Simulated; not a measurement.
Notes on Sr$_{2}$TiO$_{4}$

```
CELL_PARAMETERS angstrom
-1.96416 1.96416 6.37190
1.96416 -1.96416 6.37190
1.96416 1.96416 -6.37190
ATOMIC_POSITIONS crystal
Sr 0.35500 0.35500 0.00000
Sr 0.64500 0.64500 0.00000
Ti 0.00000 0.00000 0.00000
O 0.50000 0.00000 0.50000
O 0.00000 0.50000 0.50000
O 0.15200 0.15200 0.00000
O 0.84800 0.84800 0.00000
```

The numbers come from plane-wave PAW DFT: r2SCAN, collinear spin, 500 eV, 6×6×6 Γ-centred k points, fermi-dirac occupations (width 0.1 eV). Nothing was relaxed.

The state carries no moments; the state need not be the lowest.

What do density and ELF say about some of the short contacts?

Ti–O at 1.94 Å: least valence density 0.76 e/Å³ and ELF 0.22 there. Sr–O at 2.59 Å: least valence density 0.21 e/Å³ and ELF 0.07 there, a closed-shell (ionic or weak) contact. Both are smooth PAW fields, read partly inside the augmentation spheres.

What does the stress say?

The pressure is -2.5 GPa (compression positive), so with the atoms held at these fractions the cell would first shrink; the forces are large, so a full relaxation may end otherwise. The principal stresses -3.4, -3.4, -0.7 GPa differ, so its shape would change too.

Give the Bader charges.

Bader charges in e: Sr +1.60, Ti +2.33, O -1.42 to -1.35. In the mean Ti gives up most and O takes most.

Where is the largest force?

The largest is on O7 (and as large on other atoms): 1.12 eV/Å, components (0.00, 0.00, -1.12). It makes 180° with the line to a nearest neighbour, Ti3 at 1.94 Å, pointing away from it.

Metal or insulator? Give the gap.

The gap is 2.54 eV, indirect or between spins (the least direct gap found is 2.75 eV).

What is the character of the valence top and the conduction bottom?

Within 0.7 eV of the edges, the states project mainly on O p (96 %) below the gap and on Ti d (89 %) above it.

What is the formation energy?

-3.33 eV an atom against the elements' usual phases (free molecules for gases, crystals otherwise, with no correction for O₂ or N₂), so it is bound against them; other compounds may still compete. Relaxing would lower it.

Origin: a database entry at a rescaled volume. Caveats: the input typed no starting moments.

Cost: the run behind this (7 atoms in its input) took 4.2 min of wall time on one thread (processor not recorded). The program was a development build.
